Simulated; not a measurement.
Relaxing Zn

Theory: DFT PBE, scalar-relativistic, plane waves, PAW. (420 eV cutoff, 18×18×18 k-mesh, Gaussian smearing of 0.10 eV, no spin polarisation)

What was changed in Ba: Ba → Zn on all its sites, cell and atoms relaxed.

Command:

```bash
dft run input.yaml --threads 1 --pin off --max-ram 2560MiB --backend cpu --events-out ev --progress --plain --runs-dir out
```

Input:

```yaml
crystal:
  lattice:
    - [0.0, 1.9682667482, 1.9682667482]
    - [1.9682667482, 0.0, 1.9682667482]
    - [1.9682667482, 1.9682667482, 0.0]
  atoms:
    - { symbol: Zn, position: [0.0, 0.0, 0.0] }
basis:
  ecutwfc: 420
kpoints:
  mp_grid: { grid: [18, 18, 18] }
hamiltonian:
  xc: pbe
scf:
  occupations: { method: gaussian, width: 0.1 }
output:
  forces: true
  stress: true
  eigenvalues: true
relax:
  adjacent_minimum: "off"
  f_tol: 0.01
  max_steps: 60
  cell: { stress_tol: 0.1 }
```

F is the free energy. Steps run on the plane waves of an earlier cell, but the last one, and at times one on the way, on a freshly chosen basis, so a repeated geometry can differ a little in energy.

Steps:

```
step F − F(1) (eV) largest force component (eV/Å) V (Å³/atom) P (GPa)
   1         0.0000                           0.000       15.250    -0.42
   2        -0.0002                           0.000       15.185    -0.13
   3        -0.0002                           0.000       15.157     0.00
   4        -0.0001                           0.000       15.157     0.00
```

Relaxed structure:

```xyz
1
Lattice="0.0000 1.9642 1.9642 1.9642 0.0000 1.9642 1.9642 1.9642 0.0000" Properties=species:S:1:pos:R:3 pbc="T T T"
Zn    0.0000    0.0000    0.0000
```

Symmetry: Fm-3m, No. 225, cubic system. Conventional cell: a = 3.928 Å, b = 3.928 Å, c = 3.928 Å, α = 90.00°, β = 90.00°, γ = 90.00°. Around Zn (site symmetry m-3m) lie 12 Zn at 2.78 Å.

The run converged. The run took 4.5 s on 1 thread of Intel(R) Xeon(R) 6975P-C (Granite Rapids), with other jobs on the host, peak memory 0.35 GiB.